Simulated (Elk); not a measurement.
A run of Elk 11.2.3 (patched build) is set up as follows.

Contents of elk.in:

```
tasks
  0
  21

xctype
  100 208 12

rgkmax
  8.0

gmaxvr
  14.0

lmaxapw
  9

lmaxo
  8

nrmtscf
  1.5

nempty
  8

epsengy
  1e-05

maxscl
  120

stype
  3

swidth
  0.001837466

mixtype
  1

beta0
  0.15

metagga
  .true.

plot1d
  10 80
  0.0 0.0 0.0
  0.5 0.0 0.5
  0.5 0.25 0.75
  0.375 0.375 0.75
  0.0 0.0 0.0
  0.5 0.5 0.5
  0.625 0.25 0.625
  0.5 0.25 0.75
  0.5 0.5 0.5
  0.375 0.375 0.75

sppath
  './'

avec
  0.00000000000 5.34197229540 5.34197229540
  5.34197229540 0.00000000000 5.34197229540
  5.34197229540 5.34197229540 0.00000000000

atoms
  2
  'As.in'
  1
  0.7500000000 0.7500000000 0.7500000000   0.000 0.000 0.000
  'Ga.in'
  1
  0.0000000000 0.0000000000 0.0000000000   0.000 0.000 0.000

ngridk
  8 8 8
```

Contents of As.in:

```
 'As'                                       : spsymb
 'arsenic'                                  : spname
  -33.0000                                  : spzn
   136573.7220                              : spmass
  0.348155E-06    2.1600    44.7786    500    : rminsp, rmt, rmaxsp, nrmt
  12                                        : nstsp
   1   0   1   2.00000  T                   : nsp, lsp, ksp, occsp, spcore
   2   0   1   2.00000  T
   2   1   1   2.00000  T
   2   1   2   4.00000  T
   3   0   1   2.00000  T
   3   1   1   2.00000  T
   3   1   2   4.00000  T
   3   2   2   4.00000  F
   3   2   3   6.00000  F
   4   0   1   2.00000  F
   4   1   1   1.00000  F
   4   1   2   2.00000  F
   1                                        : apword
    0.1500   0  F                           : apwe0, apwdm, apwve
   0                                        : nlx
   5                                        : nlorb
   0   2                                    : lorbl, lorbord
    0.1500   0  F                           : lorbe0, lorbdm, lorbve
    0.1500   1  F
   1   2                                    : lorbl, lorbord
    0.1500   0  F                           : lorbe0, lorbdm, lorbve
    0.1500   1  F
   2   2                                    : lorbl, lorbord
    0.1500   0  F                           : lorbe0, lorbdm, lorbve
    0.1500   1  F
   2   2                                    : lorbl, lorbord
    0.1500   0  F                           : lorbe0, lorbdm, lorbve
   -1.4917   0  T
   0   2                                    : lorbl, lorbord
    0.1500   0  F                           : lorbe0, lorbdm, lorbve
   -0.5401   0  T
```

Ga.in

```
 'Ga'                                       : spsymb
 'gallium'                                  : spname
  -31.0000                                  : spzn
   127097.2539                              : spmass
  0.359211E-06    2.1600    55.5610    500    : rminsp, rmt, rmaxsp, nrmt
  11                                        : nstsp
   1   0   1   2.00000  T                   : nsp, lsp, ksp, occsp, spcore
   2   0   1   2.00000  T
   2   1   1   2.00000  T
   2   1   2   4.00000  T
   3   0   1   2.00000  T
   3   1   1   2.00000  T
   3   1   2   4.00000  T
   3   2   2   4.00000  F
   3   2   3   6.00000  F
   4   0   1   2.00000  F
   4   1   1   1.00000  F
   1                                        : apword
    0.1500   0  F                           : apwe0, apwdm, apwve
   0                                        : nlx
   4                                        : nlorb
   0   2                                    : lorbl, lorbord
    0.1500   0  F                           : lorbe0, lorbdm, lorbve
    0.1500   1  F
   1   2                                    : lorbl, lorbord
    0.1500   0  F                           : lorbe0, lorbdm, lorbve
    0.1500   1  F
   2   2                                    : lorbl, lorbord
    0.1500   0  F                           : lorbe0, lorbdm, lorbve
    0.1500   1  F
   2   2                                    : lorbl, lorbord
    0.1500   0  F                           : lorbe0, lorbdm, lorbve
   -0.7036   0  T
```

Potentials or basis: APW+lo.

The run is started by

```sh
$ OMP_NUM_THREADS=4 elk
```

(1) Predict the band gap along the path.

(2) Predict the band gap on the k mesh.

Answers

(1) 1.70 eV, direct.

(2) 1.70 eV, direct.

Caveat: this is a model potential without an energy functional, so only levels have meaning; some core charge leaks from the spheres.

**What was measured.**

From “Evidence of valence band perturbations in GaAsN/GaAs(001): A combined variable-angle spectroscopic ellipsometry and modulated photoreflectance investigation”, 2008, arxiv:0805.2212, for a bulk crystal of GaAs at 300 K: band gap 1.418 ± 0.005 eV (direct).

Measured gap of GaAs: 1.418 eV (direct; 300 K; “Evidence of valence band perturbations in GaAsN/GaAs(001): A combined variable-angle spectroscopic ellipsometry and modulated photoreflectance investigation”, 2008, arxiv:0805.2212). This calculation gives 1.70 eV (+0.28 eV). 3 values of this kind are on record (1.412 to 1.51 eV); this one was drawn at random among those near their median, those with a stated uncertainty first. Spin-orbit coupling on As, Ga is left out. The value is that of TB-mBJ, without temperature or zero-point motion.

Timing: the TB-mBJ band structure behind this (2 atoms in its input) needed 57 s of wall time on 4 threads of Intel Xeon Platinum 8488C (Sapphire Rapids). The host was shared with other jobs.
